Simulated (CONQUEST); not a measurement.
The system is SnS2 (Berndtite-2T).

```
Sn S
1.0
     3.63900    0.00000    0.00000
     0.00000    5.86800    0.00000
     0.00000    0.00000    6.30293
Sn S
2 4
Direct
  0.49345 0.00451 0.49508
  0.99345 0.00451 0.99508
  0.00239 0.74897 0.33016
  0.50239 0.74897 0.83016
  0.49968 0.24460 0.16807
  0.99968 0.24460 0.66807
```

The cell isn't the ideal one: atoms moved at random, drawn with an rms of 0.05 Å.

Base run:

```yaml
Program: CONQUEST 1.3
Functional: PBE
Potentials_or_basis: PseudoDojo NC PBE, SZ, linear scaling with L range 16 bohr, grid cutoff 120 Ha
Occupations: none (density matrix without k points)
Spin: no spin polarisation
```

Its results: pressure 21.8 GPa; largest force 2.673 eV/Å.

The run is repeated on the same cell with these changes: potentials or basis from PseudoDojo NC PBE, SZ, linear scaling with L range 16 bohr, grid cutoff 120 Ha to PseudoDojo NC PBE, SZ, grid cutoff 120 Ha; occupations from none (density matrix without k points) to fermi-dirac, width 0.05 eV. What comes out?

Pressure 19.5 GPa; largest force 2.906 eV/Å.

Caveats: the atomic basis is small; the basis of atomic orbitals isn't converged, which shifts pressures, moduli and gaps; the density matrix is cut off at a finite range, which raises the energy and shifts forces and pressure (some runs); the box holds several primitive cells, so bands are folded and the points are those of the box's own zone (some runs).

Timing: of two timed runs behind this (PBE single point), the shorter took 21 s of wall time and the longer 2.8 min, on one thread of Intel Xeon Platinum 8375C (Ice Lake). Launch command: `OMP_NUM_THREADS=1 Conquest`. The hosts were shared with other jobs, which can slow a run.
